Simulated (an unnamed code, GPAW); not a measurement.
## A script for WBr6 (GLLB-SC)

These are simulated results from GPAW 26.7.0, not measurements. The cell began as a database structure and was relaxed with r2SCAN+rVV10 in plane waves (unnamed code). All runs are without spin polarisation.

Space group R-3 (No. 148), trigonal; conventional cell a = 6.383 Å, c = 17.501 Å, 29.40 Å³ an atom. W has 6 Br at 2.46 Å; Br has 1 W at 2.46 Å.

GLLB-SC is a model potential. Its fundamental gap is the Kohn-Sham gap plus a derivative discontinuity, which the script evaluates at the band edges among the listed k points. Its total energy isn't variational and serves nothing here.

run.py reads:

```python
import json
from ase import Atoms
from gpaw import GPAW, PW, FermiDirac

atoms = Atoms(['W', 'Br', 'Br', 'Br', 'Br', 'Br', 'Br'],
              cell=[[3.19138476, 1.84254685, 5.83365569], [-3.19138476, 1.84254685, 5.83365569], [0.0, -3.6850937, 5.83365569]],
              scaled_positions=[[0.0, 0.0, 0.0], [0.235364447, 0.606219519, 0.91553468], [0.91553468, 0.235364447, 0.606219519], [0.606219519, 0.91553468, 0.235364447], [0.764635553, 0.393780481, 0.08446532], [0.08446532, 0.764635553, 0.393780481], [0.393780481, 0.08446532, 0.764635553]],
              pbc=True)
calc = GPAW(mode=PW(400), xc='GLLBSC', kpts={'size': (4, 4, 4), 'gamma': True},
            occupations=FermiDirac(0.02), maxiter=100, legacy_gpaw=True, txt='gpaw.txt')
atoms.calc = calc
res = {'energy': atoms.get_potential_energy(force_consistent=True)}
res['electrons'] = calc.get_number_of_electrons()
res['k'] = calc.get_ibz_k_points().tolist()
res['levels'] = [calc.get_eigenvalues(kpt=i).tolist() for i in range(len(res['k']))]
points = [[0.0, 0.0, 0.0], [-0.5, -0.5, -0.5], [-0.5, -0.233173, -0.766827], [-0.233173, 0.233173, -0.5], [0.0, 0.0, -0.5], [0.0, 0.366587, -0.366587], [-0.366587, 0.0, -0.633413], [-0.5, 0.0, -0.5]]
bands = calc.fixed_density(kpts=points, symmetry='off', nbands=round(res['electrons']) // 2 + 6, convergence={'bands': -2}, txt='bands.txt')
res['points'] = [bands.get_eigenvalues(kpt=i).tolist() for i in range(len(points))]
homo, lumo = bands.get_homo_lumo()
potential = calc.hamiltonian.xc.response.calculate_discontinuity_potential(homo, lumo)
res['discontinuity'] = bands.hamiltonian.xc.response.calculate_discontinuity(potential)
json.dump(res, open('results.json', 'w'))
print('free energy (eV):', round(res['energy'], 5))
```

Command: `python run.py`.

The log gpaw.txt, trimmed of paths, versions and times, then the last line on the terminal. An iter line gives the energy in eV and the logarithms of the changes of orbitals (plane waves alone) and density (c: converged):

```
___ ___ ___ _ _ _
 |   |   |_  | | | |

 | | | | | . | | | |

 |__ |  _|___|_____|  26.7.0
 |___|_|

Input parameters:
  kpts: {gamma: True,
         size: (4, 4, 4)}
  maxiter: 100
  mode: {ecut: 400.0,
         name: pw}
  occupations: {fixmagmom: False,
                name: fermi-dirac,
                width: 0.02}
  xc: GLLBSC

System changes: positions, numbers, cell, pbc, initial_charges, initial_magmoms

Initialize ...

species:
  W:
    name:    Tungsten
    Z:       74.0
    valence: 14
    core:    60
    charge:  0.0  # [|e|]
    compensation charges:
      type: gauss
      rc: 0.40  # [Å]
      lmax: 2
    cutoffs:
      filter: 2.36  # [Å]
      core: 2.96  # [Å]
    projectors
    | kind |    occ | energy [eV] | rcut [Å] |

    |------|--------|-------------|----------|

    |   5s |  2.000 |     -80.556 |    1.344 |

    |   6s |  2.000 |      -7.659 |    1.344 |

    |   5p |  6.000 |     -44.785 |    1.355 |

    |   6p |  0.000 |      -2.636 |    1.355 |

    |   5d |  4.000 |      -6.179 |    1.228 |

    |    d |        |      21.032 |    1.228 |

    Using partial waves for W as LCAO basis

  Br:
    name:    Bromine
    Z:       35.0
    valence: 7
    core:    28
    charge:  0.0  # [|e|]
    compensation charges:
      type: gauss
      rc: 0.35  # [Å]
      lmax: 2
    cutoffs:
      filter: 1.98  # [Å]
      core: 2.38  # [Å]
    projectors
    | kind |    occ | energy [eV] | rcut [Å] |

    |------|--------|-------------|----------|

    |   4s |  2.000 |     -23.401 |    1.111 |

    |   4p |  5.000 |     -11.410 |    1.111 |

    |    s |        |       3.810 |    1.111 |

    |    p |        |      15.801 |    1.111 |

    |    d |        |       0.000 |    1.111 |

    Using partial waves for Br as LCAO basis

Reference energy: -863773.360004  # eV

Spin-paired calculation

Convergence criteria:
 Maximum [total energy] change in last 3 cyles: 0.0005 eV / valence electron
 Maximum integral of absolute [dens]ity change: 0.0001 electrons / valence electron
 Maximum integral of absolute [eigenst]ate change: 4e-08 eV^2 / valence electron
 Maximum number of scf [iter]ations: 100
 (Square brackets indicate name in SCF output, whereas a 'c' in
 the SCF output indicates the quantity has converged.)

Symmetries present (total): 6

  ( 1  0  0)  ( 0  1  0)  ( 0  0  1)  ( 0  0 -1)  ( 0 -1  0)  (-1  0  0)
  ( 0  1  0)  ( 0  0  1)  ( 1  0  0)  (-1  0  0)  ( 0  0 -1)  ( 0 -1  0)
  ( 0  0  1)  ( 1  0  0)  ( 0  1  0)  ( 0 -1  0)  (-1  0  0)  ( 0  0 -1)

64 k-points: 4 x 4 x 4 Monkhorst-Pack grid + [1/8,1/8,1/8]
14 k-points in the irreducible part of the Brillouin zone
       k-points in crystal coordinates                weights
   0:     0.00000000    0.00000000    0.00000000          1/64
   1:     0.25000000    0.00000000   -0.25000000          6/64
   2:     0.25000000    0.00000000    0.00000000          6/64
   3:     0.25000000    0.25000000   -0.25000000          6/64
   4:     0.25000000    0.25000000    0.00000000          6/64
   5:     0.25000000    0.25000000    0.25000000          2/64
   6:     0.50000000    0.00000000    0.00000000          3/64
   7:     0.50000000    0.00000000    0.25000000          6/64
   8:     0.50000000    0.25000000   -0.25000000          6/64
   9:     0.50000000    0.25000000    0.00000000          6/64
          ...
  13:     0.50000000    0.50000000    0.50000000          1/64

Wave functions: Plane wave expansion
  Cutoff energy: 400.000 eV
  Number of coefficients (min, max): 3718, 3769
  Pulay-stress correction: 0.000000 eV/Ang^3 (de/decut=0.000000)
  Using FFTW library
  ScaLapack parameters: grid=1x1, blocksize=None
  Wavefunction extrapolation:
    Improved wavefunction reuse through dual PAW basis

Occupation numbers: Fermi-Dirac:
  width: 0.0200  # eV

Eigensolver
   Davidson(niter=2)

Densities:
  Coarse grid: 32*32*32 grid
  Fine grid: 64*64*64 grid
  Total Charge: 0.000000

Density mixing:
  Method: separate
  Backend: msr1
  Linear mixing parameter: 0.05
  old densities: 10
  Width of damping distribution: 1.1
  Damping of long wavelength oscillations: 20

Hamiltonian:
  XC and Coulomb potentials evaluated on a 64*64*64 grid
  Using the GLLBSC Exchange-Correlation functional
  External potential:
    NoExternalPotential

XC parameters: GLLBSC functional being used consists of
  -----------------------------------------------------------------------
  | Weight | Module     | Description                                   |

  -----------------------------------------------------------------------
  |  1.000 | SCREENING  | GGA_X_PBE_SOL with 2 nearest neighbor stencil |

  |  1.000 | RESPONSE   | eps=0.0500 eV                                 |

  |  1.000 | XC         | GGA_C_PBE_SOL with 2 nearest neighbor stencil |

  -----------------------------------------------------------------------

Total number of cores used: 1

Number of atoms: 7
Number of atomic orbitals: 37
Number of bands in calculation: 37
Number of valence electrons: 56
Bands to converge: occupied

... initialized

Initializing position-dependent things.

Density initialized from atomic densities
Creating initial wave functions:
  37 bands from LCAO basis set
Positions:
   0 W      0.000000    0.000000    0.000000    ( 0.0000,  0.0000,  0.0000)
   1 Br    -1.183541   -1.823173   10.250425    ( 0.0000,  0.0000,  0.0000)
   2 Br     2.170685   -0.113390   10.250425    ( 0.0000,  0.0000,  0.0000)
   3 Br    -0.987144    1.936563   10.250425    ( 0.0000,  0.0000,  0.0000)
   4 Br     1.183541    1.823173    7.250542    ( 0.0000,  0.0000,  0.0000)
   5 Br    -2.170685    0.113390    7.250542    ( 0.0000,  0.0000,  0.0000)
   6 Br     0.987144   -1.936563    7.250542    ( 0.0000,  0.0000,  0.0000)

Unit cell:
           periodic     x           y           z      points  spacing
  1. axis:    yes    3.191385    1.842547    5.833656    32     0.1647
  2. axis:    yes   -3.191385    1.842547    5.833656    32     0.1647
  3. axis:    yes    0.000000   -3.685094    5.833656    32     0.1647

  Lengths:   6.900105   6.900105   6.900105
  Angles:   55.098703  55.098703  55.098703

Effective grid spacing dv^(1/3) = 0.1845

iter:   1   -31.163571
iter:   2   -32.039752   -1.12  -1.15
iter:   3   -28.542840   -0.73  -1.06
iter:   4   -27.368082   -1.72  -1.23
iter:   5   -26.866042   -2.58  -1.56
iter:   6   -26.447493   -2.58  -1.90
iter:   7   -26.484800   -3.32  -1.83
iter:   8   -26.449006   -4.38  -2.08
iter:   9   -26.495086   -4.10  -2.04
iter:  10   -26.548016   -4.12  -2.30
iter:  11   -26.553391   -4.92  -3.29
iter:  12   -26.546281c  -5.02  -3.22
iter:  13   -26.552493c  -5.97  -3.35
iter:  14   -26.552551c  -6.61  -4.27c
iter:  15   -26.552554c  -7.10  -4.66c
iter:  16   -26.552463c  -7.63c -4.59c

Converged after 16 iterations.

Energy contributions relative to reference atoms: (reference = -863773.360004)

Kinetic:       +140.403634
Potential:     -138.072796
External:        +0.000000
XC:             -29.808119
Entropy (-ST):   -0.000000
Local:           +0.924817
SIC:             +0.000000
--------------------------
Free energy:    -26.552463
Extrapolated:   -26.552463

GLLBSC response reference energy: 0.05930 eV (from HOMO)

Showing only first 2 kpts
 Kpt  Band  Eigenvalues  Occupancy
  0    26     -0.05796    2.00000
  0    27      0.05927    2.00000
  0    28      1.09868    0.00000
  0    29      1.48655    0.00000

  1    26     -0.28554    2.00000
  1    27     -0.14721    2.00000
  1    28      1.30911    0.00000
  1    29      1.53936    0.00000

Fermi level: 0.53153

Gap: 1.039 eV
Transition (v -> c):
  (s=0, k=0, n=27, [0.00, 0.00, 0.00]) -> (s=0, k=0, n=28, [0.00, 0.00, 0.00])
No difference between direct/indirect transitions

free energy (eV): -26.55246
```

The gap in the log is over the mesh alone; results.json adds the listed points. GLLB-SC gives a gap of 1.44 eV (1.039 eV Kohn-Sham over the listed points plus 0.398 eV discontinuity). On the same cell, plane-wave PBE (unnamed code, 6×6×6 k points and the special points) gives a gap of 0.80 eV and r2SCAN a gap of 0.97 eV; on shared hosts these took about 16 and 38 core-seconds on the 7-atom cell. Spin-orbit coupling, left out in all these runs, can cut or reorder the gap by tenths of an eV, up to about 1 eV with Pb or Bi.

No spin-orbit coupling is included; it can move band edges with weight on the heavy atoms by tenths of an eV.
